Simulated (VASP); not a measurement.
**LiGaO2: single point with PBE**

Crystal: LiGaO2.

```
Ga O Li
1.0
     1.47521    0.85171    4.88470
    -1.47521    0.85171    4.88470
     0.00000   -1.70342    4.88470
Ga O Li
1 2 1
Direct
  0.50241 0.51113 0.48783
  0.23615 0.24637 0.24054
  0.76126 0.75333 0.76128
  0.00696 0.99114 0.00147
```

The cell comes from a database or a generator and needn't be the stable form of this composition.

The cell isn't the ideal one: atoms moved at random, drawn with an rms of 0.05 Å.

* Program: VASP 6.6.1
* Task: single point
* Functional: PBE
* Potentials or basis: VASP PAW PBE potentials, release 64 (Ga_d, O, Li_sv)
* Cutoff: 520 eV
* k mesh: 10 × 10 × 10
* Occupations: fermi-dirac, width 0.05 eV
* Spin: no spin polarisation
* Further INCAR settings: ALGO = Normal; EDIFF = 1e-07; NBANDS = 22

| Quantity | Value |
| --- | --- |
| Largest force | 0.347 eV/Å |
| Band gap on the k mesh | 3.74 eV, indirect (least direct gap 3.90 eV) |

Forces on the atoms (eV/Å):
```
Ga   0.077 -0.272 -0.200
O    0.046  0.099  0.231
O   -0.099  0.156 -0.094
Li  -0.024  0.017  0.064
```

Levels at points of the mesh, in eV from the valence-band top:
| k point | band 12 | band 13 | band 14 | band 15 | band 16 | band 17 |
| --- | --- | --- | --- | --- | --- | --- |
| (0.00, 0.00, 0.00) | -0.21 | -0.20 | -0.15 | 3.74 | 6.81 | 12.37 |
| (0.50, 0.00, 0.00) | -1.90 | -1.23 | -0.43 | 6.72 | 9.27 | 10.56 |
| (0.00, 0.50, 0.00) | -1.88 | -1.29 | -0.44 | 6.66 | 9.22 | 10.73 |
| (0.00, 0.00, 0.50) | -1.90 | -1.25 | -0.43 | 6.71 | 9.25 | 10.60 |
| (0.50, 0.50, 0.00) | -1.72 | -0.15 | -0.11 | 6.65 | 7.11 | 11.78 |
| (0.50, 0.00, 0.50) | -1.69 | -0.15 | -0.13 | 6.62 | 7.10 | 11.81 |
| (0.00, 0.50, 0.50) | -1.73 | -0.15 | -0.11 | 6.66 | 7.12 | 11.76 |
| (0.50, 0.50, 0.50) | -0.44 | -0.14 | -0.12 | 4.85 | 7.09 | 12.29 |

Run time: 8.8 min on 1 thread of Intel(R) Xeon(R) Platinum 8559C (Emerald Rapids) (shared host), peak memory 0.53 GiB.

 A k mesh can miss the band edges.
